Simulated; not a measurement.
Calculated ⁵⁷Fe Mössbauer parameters for Al2O3 with Fe replacing Al

Cell: a supercell of Al2O3 (corundum type, R-3c) built from a measured structure from the Crystallography Open Database (COD), with the ions relaxed around the defect (PBE).

Space group R3:H (No. 146); a = 9.5210, c = 12.9956 Å, γ = 120.00°.

```
site  Wyckoff  site symmetry       x       y       z
  Fe       3a             3.  0.0000  0.0000  0.3620
 Al2       9b              1  0.1682  0.8329  0.6856
 Al5       3a             3.  0.0000  0.0000  0.1525
 Al6       9b              1  0.1680  0.8325  0.4818
 Al9       3a             3.  0.0000  0.0000  0.6475
Al10       9b              1  0.8341  0.1647  0.3152
Al13       3a             3.  0.0000  0.0000  0.8522
Al14       9b              1  0.8344  0.1690  0.5181
 O17       9b              1  0.8206  0.9863  0.5822
 O18       9b              1  0.3199  0.4867  0.5827
 O19       9b              1  0.1609  0.1587  0.2444
 O20       9b              1  0.3207  0.9857  0.5851
 O29       9b              1  0.1971  0.0151  0.4200
 O30       9b              1  0.6786  0.5087  0.4158
 O31       9b              1  0.8469  0.8489  0.7501
 O32       9b              1  0.6799  0.0107  0.4144
```

One atom of each set is listed; the run and its k-mesh use a cell of 40 atoms with edges of 7.00, 7.00, 7.00 Å.

Method: Kohn–Sham DFT, PBE, plane waves and PAW, scalar-relativistic, collinear spin, 420 eV cutoff, Γ-centred 3×3×3 k-points, Fermi–Dirac smearing 0.01 eV, cell charge -1. Start moments as typed (μB): 4 on each Fe, none on the rest.

Isomer shifts (against α-Fe) follow from the electron density at the nucleus, δ = α(ρ − ρ₀), with α = -0.366 mm s⁻¹ a₀³ and ρ₀ = 14904.00 a₀⁻³ from a line fitted to 10 measured compounds at this level of theory (rms miss 0.11 mm/s). ΔE_Q = ½eQV_zz(1 + η²/3)^½ with Q = 0.160 b for the 14.4 keV state. B_c is the Fermi-contact field along the atom's own moment; orbital and dipolar fields are not included.

**Question.** Where do the absorption lines lie when the magnetic splitting is averaged out (above the ordering temperature, with the gradients of this state)?

**Answer.** Fe (1 atom a cell): δ = 1.04, |ΔE_Q| = 1.45 mm/s, a doublet at 0.31 and 1.77 mm/s.

**Question.** And the six lines of Fe from the contact field alone, leaving the quadrupole term aside?

**Answer.** With |B_c| = 26.1 T and nuclear moments 0.090604 and -0.15532 μN the lines lie at -3.17, -1.40, 0.38, 1.71, 3.48, 5.25 mm/s, in the ratio 3:2:1:1:2:3 for a powder.

The defect repeats with the cell of 40 atoms, so it feels its images: sites between two images don't show the values beside a lone defect, and zeros or small values of η there can come from the images' arrangement. The relaxation keeps the site symmetry 3 of the start, so the impurity can move only along its axis; a distortion that would localise the partly filled state isn't explored. A uniform background compensates the cell's charge. The defect cell has no gap above 0.1 eV on its mesh, so the values can hang on the smearing and the k-mesh. With these PAW files V_zz is typically within 2 to 3 % of all-electron values, but misses above 10 % occur on Fe. The cell keeps the host's lattice, where the PBE pressure is 9 GPa (in a charged cell this depends on the convention for the mean potential). Semilocal functionals underestimate the core's spin polarisation, so contact fields of ionic iron come out too small in magnitude.

Time and hardware: the run behind this (40 atoms in its input) took 10 min on one thread of Arm Neoverse V1, with a peak memory of 1.2 GiB. The command was `dft run input.yaml --threads 1 --pin off --max-ram 3072MiB --backend cpu --events-out ev --progress --plain --runs-dir out`. The machine was shared with other jobs. The program was a development build.
